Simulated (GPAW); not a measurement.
# Cr (P6_3/mmc) in GPAW: notebook

Aim: see how the results for Cr move with the level of theory and the settings. Levels: LDA, PBE. Tasks: single point.

Program: GPAW 26.7.0. These are calculated values, not measurements. Logs are shortened: lines on timing, memory, paths and dates and some standing lists are left out, and cuts for length are marked. The log counts tension as positive stress, the text compression.

**1. The crystal as given**

It takes space group P6_3/mmc (No. 194, hexagonal). Conventional cell: a = 2.714 Å, b = 2.714 Å, c = 4.410 Å, α = 90.00°, β = 90.00°, γ = 120.00°. Cr (site symmetry -6m2) is surrounded by 12 Cr at 2.71 Å.

This isn't the form of Cr at room conditions, which is bcc.

**2. Single point, LDA, collinear spin, ferromagnetic start**

Contents of run.py:

```python
from ase.dft.bandgap import bandgap
from ase.io import read, write
from ase.units import GPa
from gpaw import GPAW, PW

atoms = read('Cr.xyz')
atoms.set_initial_magnetic_moments([3.0, 3.0])

calc = GPAW(mode=PW(600),
            xc='LDA',
            kpts={'size': (11, 11, 6), 'gamma': True},
            occupations={'name': 'methfessel-paxton', 'order': 0, 'width': 0.02},
            nbands=17,
            convergence={'density': 1e-05, 'energy': 1e-05},
            maxiter=150,
            txt='gpaw.txt')
atoms.calc = calc
energy = atoms.get_potential_energy()
forces = atoms.get_forces()
stress = atoms.get_stress()
calc.write('gs.gpw')
write('result.traj', atoms)
print(f'Energy: {energy:.6f} eV')
print('Forces (eV/A):')
print(forces.round(4))
print('Stress (GPa):', (stress / GPa).round(3))
print('Moments:', calc.get_magnetic_moments().round(3))
print('Fermi level:', round(calc.get_fermi_level(), 4), 'eV')
print(f'Gap: {bandgap(calc)[0]:.4f} eV, direct: {bandgap(calc, direct=True)[0]:.4f} eV')
```

Contents of Cr.xyz:

```xyz
2
Lattice="2.7140000000 0.0000000000 0.0000000000 -1.3570000000 2.3503929459 0.0000000000 0.0000000000 0.0000000000 4.4100000000" Properties=species:S:1:pos:R:3 pbc="T T T"
Cr     1.3570000001      0.7834643152      3.3075000000
Cr    -0.0000000001      1.5669286307      1.1025000000
```

Potentials or basis: the program's PAW data sets (release 1.2.1) made for this functional, pw.

Command:

```console
$ OMP_NUM_THREADS=1 python run.py
```

gpaw.txt:

```text
__  _  _
 | _ |_)|_||  |
 |__||  | ||/\| - 26.7.0

Input parameters:
  mode=PW(ecut=600.0),
  convergence={'density': 1e-05, 'energy': 1e-05},
  kpts=MonkhorstPack(size=(11, 11, 6), gamma=True),
  maxiter=150,
  nbands=17,
  occupations=Occupations(name='methfessel-paxton', order=0, width=0.02),
  xc=XC(name='LDA')

Diagonalizing LCAO Hamiltonian
Converting LCAO to pw mode

          Cr

        Cr

Atoms  # Å, Bohr magnetons
|   | symbol |         x |        y |        z |    initial magnetic moments |
|---|--------|-----------|----------|----------|-----------------------------|
| 0 |     Cr |  1.357000 | 0.783464 | 3.307500 | ( 0.0000,  0.0000,  3.0000) |
| 1 |     Cr | -0.000000 | 1.566929 | 1.102500 | ( 0.0000,  0.0000,  3.0000) |

Unit cell  # Å
| periodic |         x |        y |        z |  lengths |     angles |
|----------|-----------|----------|----------|----------|------------|
|      yes |  2.714000 | 0.000000 | 0.000000 | 2.714000 |  90.000000 |
|      yes | -1.357000 | 2.350393 | 0.000000 | 2.714000 |  90.000000 |
|      yes |  0.000000 | 0.000000 | 4.410000 | 4.410000 | 120.000000 |

Number of symmetries: 12
Symmetry operations  # r_c * U_cc + t_c -> r_c
|    | kind |            matrix            |
|----|------|------------------------------|
|  0 |  σ   |  1, 1, 0,  0,-1, 0,  0, 0, 1 |
|  1 |  S6  |  1, 1, 0, -1, 0, 0,  0, 0,-1 |
|  2 |  E   |  1, 0, 0,  0, 1, 0,  0, 0, 1 |
|  3 |  C2  |  1, 0, 0, -1,-1, 0,  0, 0,-1 |
|  4 |  C2  |  0, 1, 0,  1, 0, 0,  0, 0,-1 |
|  5 |  C3  |  0, 1, 0, -1,-1, 0,  0, 0, 1 |
|  6 |  S6  |  0,-1, 0,  1, 1, 0,  0, 0,-1 |
|  7 |  σ   |  0,-1, 0, -1, 0, 0,  0, 0, 1 |
|  8 |  σ   | -1, 0, 0,  1, 1, 0,  0, 0, 1 |
|  9 |  i   | -1, 0, 0,  0,-1, 0,  0, 0,-1 |
| 10 |  C3  | -1,-1, 0,  1, 0, 0,  0, 0, 1 |
| 11 |  C2  | -1,-1, 0,  0, 1, 0,  0, 0,-1 |

BZ-sampling:
  Number of BZ points: 726
  Number of IBZ points: 84

  Monkhorst-Pack size: [11, 11, 6]
  Monkhorst-Pack shift: [0.0, 0.0, 0.08333333333333333]

K-points  # in reciprocal-cell coordinates
|     |                                coordinates |     weight |
|-----|--------------------------------------------|------------|
|   0 | (  0.00000000,   0.00000000,   0.00000000) | 0.00137741 |
|   1 | (  0.00000000,   0.00000000,   0.16666667) | 0.00275482 |
|   2 | (  0.00000000,   0.00000000,   0.33333333) | 0.00275482 |
|   3 | (  0.00000000,   0.00000000,   0.50000000) | 0.00137741 |
|   4 | (  0.09090909,   0.00000000,  -0.33333333) | 0.00826446 |
|   5 | (  0.09090909,   0.00000000,  -0.16666667) | 0.00826446 |
|   6 | (  0.09090909,   0.00000000,   0.00000000) | 0.00826446 |
|   7 | (  0.09090909,   0.00000000,   0.16666667) | 0.00826446 |
|   8 | (  0.09090909,   0.00000000,   0.33333333) | 0.00826446 |
|   9 | (  0.09090909,   0.00000000,   0.50000000) | 0.00826446 |
| ... |                                            |            |
|  83 | (  0.45454545,   0.45454545,   0.50000000) | 0.00826446 |

Plane wave coefficients: 966
Cutoff: 600.0 eV

Spin-components: 2 (collinear spins)
Bands:           17
Projectors:      12
Spin-degeneracy: 1
Datatype:        complex128

Parallelization:
  kpt:    1
  domain: 1
  band:   1

Density:
  Valence electrons: 12.0
  Components: 2
  Grid points: [16 16 25]
  Charge: 0.0  # |e|

Potential:
  Grid points: [16 16 25]

species:
  Cr:
    name:    Chromium
    Z:       24.0
    valence: 6
    core:    18
    charge:  0.0  # [|e|]
    compensation charges:
      type: gauss
      rc: 0.35  # [Å]
      lmax: 2
    cutoffs:
      filter: 2.14  # [Å]
      core: 3.04  # [Å]
    projectors
    | kind |    occ | energy [eV] | rcut [Å] |
    |------|--------|-------------|----------|
    |   4s |  1.000 |      -4.191 |    1.164 |
    |   4p |  0.000 |      -1.079 |    1.217 |
    |   3d |  5.000 |      -3.128 |    1.111 |
    |    s |        |      23.021 |    1.164 |
    |    p |        |      26.132 |    1.217 |
    |    d |        |      24.083 |    1.111 |

    Using partial waves for Cr as LCAO basis

Reference energy: -57053.366723  # eV

eigensolver:
  PPCG
  Converge bands: occupied
  niter=2

density mixing:
  MSR1-Mixer
  Pratt-step length: 0.05
  Maximum mixing coefficient: 0.75
  Old densities: 10
  SVD Regularization: 0.005
  Good broyden scale: 1.0
  Trust region scale: 1.0
  Backstep threshold: 4.0
  History deletion threshold: 6.0
  Fourier metric: weight=20.0, sigma=0.015

occupation numbers:
  Methfessel-Paxton:
    width: 0.0200  # eV
    order: 0

poisson solver:
  ecut: 4800.0  # eV

xc functional:
  name: None

convergence criteria:
- Maximum integral of absolute [dens]ity change: 1e-05 electrons / valence electron
- Maximum [total energy] change in last 3 cyles: 1e-05 eV / valence electron
- Maximum integral of absolute [eigenst]ate change: 4e-08 eV^2 / valence electron
maximum number of iterations: 150

SCF iterations
|iter     | |      energy | eigst |  dens |  magmom |
|---------|-|-------------|-------|-------|---------|
|iter:   1| |  -18.735977 | +0.10 |       |  +5.9960|
|iter:   2| |  -18.759691 | -2.02 | -0.66 |  +5.8979|
|iter:   3| |  -19.091519 | -1.47 | -0.68 |  +4.3984|
|iter:   4| |  -19.260800 | -1.57 | -0.91 |  +2.7025|
|iter:   5| |  -19.271898 | -1.95 | -1.39 |  +2.7126|
|iter:   6| |  -19.291622 | -2.01 | -1.41 |  +2.0493|
|iter:   7| |  -19.304972 | -2.29 | -1.56 |  +1.7563|
|iter:   8| |  -19.304132 | -3.00 | -2.00 |  +1.5151|
|iter:   9| |  -19.304889 | -4.43 | -2.23 |  +1.5811|
|iter:  10| |  -19.305170 | -4.70 | -2.48 |  +1.6534|
|iter:  11| |  -19.305212 | -5.35 | -2.90 |  +1.6691|
|iter:  12| |  -19.305237c| -5.75 | -3.03 |  +1.6791|
|iter:  13| |  -19.305283c| -5.48 | -3.12 |  +1.7000|
|iter:  14| |  -19.305317c| -5.48 | -3.36 |  +1.7190|
|iter:  15| |  -19.305310c| -6.60 | -3.79 |  +1.7134|
|iter:  16| |  -19.305314c| -7.31 | -4.19 |  +1.7160|
|iter:  17| |  -19.305312c| -7.95c| -4.57 |  +1.7150|
|iter:  18| |  -19.305312c| -8.43c| -5.77c|  +1.7151|

Converged in 18 steps
Energy contributions relative to reference atoms: (reference = -57053.366723)

Energy contributions:
  Kinetic:         -46.610441
  Coulomb:          32.002023
  Zero:              0.150908
  External:          0.000000
  Xc:               -4.847395
  Entropy:          -0.000815
  Spinorbit:         0.000000
  ----------------------------
  Free energy:     -19.305720
  Extrapolated:    -19.305312

dipole moment: (0.000015, 0.000026, 0.000049)  # |e|*Ang

Total magnetic moment: (0.000000, 0.000000, 1.715133)

Local magnetic moments
|        x |        y |        z |
|----------|----------|----------|
| 0.000000 | 0.000000 | 0.747918 |  # Cr   0
| 0.000000 | 0.000000 | 0.747918 |  # Cr   1

Fermi level: 8.159
Eigenvalues  # (at kpt = [0.000, 0.000, 0.000])
| band index |      eig [eV] | occ [0-1] |      eig [eV] | occ [0-1] |
|------------|---------------|-----------|---------------|-----------|
|          0 |         1.142 |     1.000 |         1.468 |     1.000 |
|          1 |         4.655 |     1.000 |         5.133 |     1.000 |
|          2 |         7.516 |     1.000 |         8.152 |     0.682 |
|          3 |         7.516 |     1.000 |         8.192 |     0.009 |
|          4 |         7.541 |     1.000 |         8.192 |     0.009 |
|          5 |         7.878 |     1.000 |         8.570 |     0.000 |
|          6 |         7.878 |     1.000 |         8.570 |     0.000 |
|          7 |         8.329 |     0.000 |         9.018 |     0.000 |
|          8 |         8.329 |     0.000 |         9.032 |     0.000 |
|          9 |         8.707 |     0.000 |         9.032 |     0.000 |
|         10 |         9.561 |     0.000 |        10.293 |     0.000 |
|         11 |         9.561 |     0.000 |        10.293 |     0.000 |
|         12 |        14.341 |     0.000 |        14.607 |     0.000 |
|        ... |               |           |               |           |
|         16 |        17.703 |     0.000 |        18.248 |     0.000 |

No gap
No difference between direct/indirect transitions

Forces  # eV/Ang
|        x |        y |        z |
|----------|----------|----------|
|  0.00000 |  0.00000 | -0.00001 |  # Cr   0
| -0.00000 | -0.00000 |  0.00001 |  # Cr   1

Stress tensor  # eV/Ang^3
|         x |         y |        z |
|-----------|-----------|----------|
|  0.246038 | -0.000000 | 0.000000 |
| -0.000000 |  0.246038 | 0.000000 |
|  0.000000 |  0.000000 | 0.223849 |

# Writing to gs.gpw (mode='')
```

stdout:

```text
Energy: -19.305312 eV
Forces (eV/A):
[[ 0.  0. -0.]
 [-0. -0.  0.]]
Stress (GPa): [39.42  39.42  35.865  0.     0.    -0.   ]
Moments: [0.748 0.748]
Fermi level: 8.1589 eV
Gap: 0.0000 eV, direct: 0.0000 eV
```

Wall time 70 s (1 thread of Arm Neoverse V1, shared host); peak memory 0.19 GiB.

Results:

```
Free energy            : -19.3057 eV
Pressure               : -38.2 GPa
Band gap on the k mesh : none (metal or under the smearing width)
Net moment             : 1.72 μB per cell
Site moments           : Cr +0.75 μB
```

Stress tensor (GPa, compression positive):
```
-39.42   0.00   0.00
  0.00 -39.42   0.00
  0.00   0.00 -35.86
```

Caveat: the pressure on the cell as given is tens of GPa.

**3. Single point, PBE, collinear spin, ferromagnetic start**

run.py: that of step 2 with these lines changed.

```diff
@@ -9,3 +9,3 @@
 calc = GPAW(mode=PW(600),
-            xc='LDA',
+            xc='PBE',
             kpts={'size': (11, 11, 6), 'gamma': True},
```

Cr.xyz is that of step 2.

Potentials or basis: GPAW PAW data sets (gpaw-data 1.2.1), pw.

Command:

```console
$ OMP_NUM_THREADS=1 python run.py
```

It took 72 s on 1 thread of Arm Neoverse V1, shared host; peak memory 0.19 GiB.

It converged, with:

- Free energy: -17.4817 eV
- Pressure: -25.2 GPa
- Band gap on the k mesh: none (metal or under the smearing width)
- Net moment: 2.04 μB per cell
- Site moments: Cr +0.91 μB

Stress tensor (GPa, compression positive):
```
-25.66   0.00   0.00
  0.00 -25.66   0.00
  0.00   0.00 -24.20
```

Levels at points of the mesh, in eV from the Fermi level:
Spin up:
```
           k point  band 4  band 5  band 6  band 7  band 8  band 9  band 10  band 11
(0.00, 0.00, 0.00)   -0.75   -0.68   -0.39   -0.39    0.04    0.04     0.43     1.25
(0.00, 0.00, 0.50)   -1.15   -0.81   -0.81   -0.81   -0.81    0.91     0.91     0.91
```
Spin down:
| k point | band 2 | band 3 | band 4 | band 5 | band 6 | band 7 | band 8 | band 9 |
| --- | --- | --- | --- | --- | --- | --- | --- | --- |
| (0.00, 0.00, 0.00) | -3.02 | 0.02 | 0.12 | 0.12 | 0.50 | 0.50 | 0.72 | 1.01 |
| (0.00, 0.00, 0.50) | -4.80 | -0.54 | -0.54 | 0.07 | 0.07 | 0.07 | 0.07 | 1.90 |

Caveat: so large a pressure means that the cell lies far from this level's equilibrium, or that cutoff or potentials fall short.
